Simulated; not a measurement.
Input, command and steps of a relaxation.

```yaml
crystal:
  lattice:
    - [-4.8265176449, 0.0, 3.2381666583]
    - [4.8265176449, 0.0, 3.2381666583]
    - [0.0, 4.828367602, -3.2381666583]
  atoms:
    - { symbol: Sn, position: [0.25, 0.75, 0.5] }
    - { symbol: Sn, position: [0.75, 0.25, 0.5] }
    - { symbol: Sn, position: [0.0, 0.0, 0.0] }
    - { symbol: Sn, position: [0.5, 0.5, 0.0] }
    - { symbol: O, position: [8.26909e-05, 0.3065789386, 0.3066616295] }
    - { symbol: O, position: [0.5000826909, 0.8065789386, 0.3066616295] }
    - { symbol: O, position: [0.9434210614, 0.7499173091, 0.1933383705] }
    - { symbol: O, position: [0.4434210614, 0.2499173091, 0.1933383705] }
    - { symbol: O, position: [0.5565789386, 0.7500826909, 0.8066616295] }
    - { symbol: O, position: [0.0565789386, 0.2500826909, 0.8066616295] }
    - { symbol: O, position: [0.9999173091, 0.6934210614, 0.6933383705] }
    - { symbol: O, position: [0.4999173091, 0.1934210614, 0.6933383705] }
    - { symbol: F, position: [0.3436961246, 0.3572849375, 0.4772460876] }
total_charge: -1
basis:
  ecutwfc: 420
  xc_grid: 2
kpoints:
  mp_grid: { grid: [3, 3, 3], shift: [0.0, 0.0, 0.0] }
hamiltonian:
  xc: pbe
scf:
  occupations: { method: gaussian, width: 0.02 }
output:
  forces: true
  stress: false
  eigenvalues: true
  write_density: true
  write_potential: true
  elf: true
  volumetric_format: npy
relax:
  adjacent_minimum: "off"
  f_tol: 0.02
  max_steps: 60
```

```bash
dft run input.yaml --threads 4 --pin off --max-ram 10240MiB --backend cpu --events-out ev --progress --plain --runs-dir out
```

Method: DFT PBE, scalar-relativistic, plane waves, PAW.

The cell holds a point defect: F interstitial, charge −1.

Of 6 frames 6 are shown, positions in Å and forces in eV/Å; the SCF threshold varies from step to step.

```xyz
13
Lattice="-4.8265 0.0000 3.2382 4.8265 0.0000 3.2382 0.0000 4.8284 -3.2382" Properties=species:S:1:pos:R:3:forces:R:3 pbc="T T T" step=1 free_energy_over_end_meV_per_atom=316.81
Sn    2.4133    2.4142    1.6191   -0.4570    0.3110    0.0307
Sn   -2.4133    2.4142    1.6191    0.5773   -0.4571   -0.0119
Sn    0.0000    0.0000    0.0000    0.2100    0.5476    0.0443
Sn    0.0000    0.0000    3.2382   -0.4319   -0.5331   -0.0934
O     1.4793    1.4807    0.0000    6.1863   -2.8010   -3.1597
O     1.4793    1.4807    3.2382   -0.1116   -0.1524   -0.1125
O    -0.9339    0.9335    4.8572   -0.1331    0.0517   -0.0014
O    -0.9339    0.9335    1.6191   -2.3820   -4.3034    2.7084
O     0.9339    3.8949    1.6191    1.3458    3.2961    1.8006
O     0.9339    3.8949   -1.6191    0.1976   -0.1156    0.0053
O    -1.4793    3.3477    3.2382    0.1298    0.1956    0.0241
O    -1.4793    3.3477    0.0000   -3.4027    1.7176   -1.4525
F     0.0656    2.3043    0.7245   -1.7284    2.2422    0.2187
13
Lattice="-4.8265 0.0000 3.2382 4.8265 0.0000 3.2382 0.0000 4.8284 -3.2382" Properties=species:S:1:pos:R:3:forces:R:3 pbc="T T T" step=2 free_energy_over_end_meV_per_atom=92.51
Sn    2.3886    2.4271    1.6010   -0.7875    0.0519   -0.3903
Sn   -2.3815    2.3997    1.5974    0.7342   -0.1757   -0.1890
Sn    0.0112    0.0317    0.0227    0.1681    1.0550    0.3440
Sn   -0.0130   -0.0297    3.2575   -0.1145   -0.7547    0.2565
O     1.6401    1.3910   -0.0640    2.9235   -1.5876   -0.9479
O     1.4692    1.4686    3.2275   -0.0375   -0.0045   -0.1576
O    -0.9446    0.9413    4.8640   -0.0066    0.0397    0.1411
O    -1.0270    0.7891    1.6859   -1.0120   -1.8920    0.6305
O     1.0056    4.0212    1.6743    0.6861    1.4851    0.4305
O     0.9482    3.8842   -1.6124   -0.0067   -0.0150    0.1404
O    -1.4684    3.3611    3.2321    0.1036    0.0554   -0.1774
O    -1.6138    3.4335   -0.0457   -1.7905    0.9133   -0.3801
F     0.0510    2.3273    0.7132   -0.8602    0.8287    0.2997
13
Lattice="-4.8265 0.0000 3.2382 4.8265 0.0000 3.2382 0.0000 4.8284 -3.2382" Properties=species:S:1:pos:R:3:forces:R:3 pbc="T T T" step=3 free_energy_over_end_meV_per_atom=16.01
Sn    2.3438    2.4400    1.5714   -0.3455   -0.0126   -0.2344
Sn   -2.3393    2.3808    1.5819    0.3905    0.1717   -0.4154
Sn    0.0352    0.0930    0.0443    0.0040    0.5038    0.3215
Sn   -0.0338   -0.0735    3.2766    0.0264   -0.3901    0.2913
O     1.8041    1.2894   -0.0919    0.2560   -0.2479    0.5892
O     1.4542    1.4613    3.2142   -0.0618    0.0489   -0.2352
O    -0.9501    0.9600    4.8747    0.1712    0.0530    0.2945
O    -1.0915    0.6717    1.7104   -0.0950   -0.4682   -0.5694
O     1.0535    4.1228    1.6973    0.1616    0.3280   -0.4292
O     0.9536    3.8723   -1.6008   -0.1056   -0.0623    0.3032
O    -1.4435    3.3766    3.2163   -0.0359   -0.1525   -0.2527
O    -1.7463    3.5017   -0.0689   -0.3659    0.1347    0.3795
F     0.0255    2.3502    0.7279    0.0001    0.0937   -0.0429
13
Lattice="-4.8265 0.0000 3.2382 4.8265 0.0000 3.2382 0.0000 4.8284 -3.2382" Properties=species:S:1:pos:R:3:forces:R:3 pbc="T T T" step=4 free_energy_over_end_meV_per_atom=4.31
Sn    2.3357    2.4649    1.5658   -0.0549    0.0022   -0.1723
Sn   -2.3318    2.3546    1.5713    0.0644    0.0933   -0.1496
Sn    0.0635    0.1044    0.0546    0.0437    0.0921    0.1182
Sn   -0.0621   -0.0825    3.2849    0.0172   -0.1089    0.1932
O     1.8572    1.2625   -0.0555   -0.1045   -0.0692    0.4501
O     1.4264    1.4702    3.1857    0.0012    0.1201   -0.1251
O    -0.9249    0.9945    4.9072    0.1251    0.0010    0.0980
O    -1.1172    0.6096    1.6730   -0.0107    0.0641   -0.4447
O     1.0812    4.1787    1.6689    0.0602   -0.0513   -0.3197
O     0.9352    3.8412   -1.5674   -0.1015   -0.0174    0.1044
O    -1.4214    3.3609    3.1859   -0.0283   -0.1669   -0.1529
O    -1.8038    3.5282   -0.0417    0.0505   -0.0031    0.3513
F     0.0275    2.3590    0.7209   -0.0625    0.0440    0.0491
13
Lattice="-4.8265 0.0000 3.2382 4.8265 0.0000 3.2382 0.0000 4.8284 -3.2382" Properties=species:S:1:pos:R:3:forces:R:3 pbc="T T T" step=5 free_energy_over_end_meV_per_atom=0.22
Sn    2.3525    2.4935    1.5582   -0.0456    0.0707    0.0133
Sn   -2.3430    2.3247    1.5616    0.0366   -0.0743   -0.0046
Sn    0.0884    0.0698    0.0487    0.0698    0.0382    0.0010
Sn   -0.0814   -0.0638    3.2831   -0.0669   -0.0493   -0.0110
O     1.8467    1.2517   -0.0056    0.0196    0.0648   -0.0223
O     1.4035    1.5129    3.1512   -0.0219   -0.0279    0.0177
O    -0.8859    1.0163    4.9307   -0.0362    0.0183   -0.0197
O    -1.1551    0.5687    1.6099    0.0594   -0.0199    0.0350
O     1.1401    4.2282    1.6132   -0.0663    0.0141    0.0057
O     0.8971    3.8083   -1.5437    0.0454   -0.0234   -0.0147
O    -1.3924    3.3046    3.1490    0.0157    0.0288    0.0196
O    -1.8170    3.5505   -0.0025   -0.0061   -0.0601   -0.0214
F     0.0120    2.3807    0.7998   -0.0036    0.0201    0.0016
13
Lattice="-4.8265 0.0000 3.2382 4.8265 0.0000 3.2382 0.0000 4.8284 -3.2382" Properties=species:S:1:pos:R:3:forces:R:3 pbc="T T T" step=6 free_energy_over_end_meV_per_atom=0.00
Sn    2.3459    2.4962    1.5592    0.0051   -0.0114   -0.0120
Sn   -2.3362    2.3170    1.5600   -0.0043    0.0113   -0.0133
Sn    0.0943    0.0666    0.0468   -0.0117   -0.0068    0.0121
Sn   -0.0850   -0.0773    3.2839    0.0109    0.0052    0.0115
O     1.8393    1.2624   -0.0081   -0.0002    0.0039    0.0004
O     1.4022    1.5063    3.1526   -0.0019    0.0019   -0.0014
O    -0.8946    1.0102    4.9298    0.0024   -0.0006    0.0014
O    -1.1401    0.5714    1.6132    0.0056    0.0008   -0.0001
O     1.1431    4.2359    1.6139   -0.0038    0.0001   -0.0015
O     0.9054    3.8051   -1.5460   -0.0023   -0.0007    0.0012
O    -1.3923    3.3071    3.1520    0.0018   -0.0023   -0.0009
O    -1.8235    3.5462   -0.0074   -0.0015   -0.0036    0.0008
F     0.0070    2.3991    0.8035   -0.0002    0.0019    0.0018
```

Time: 49 s on 4 threads of Arm Neoverse V1, on a shared host, peak memory 0.59 GiB.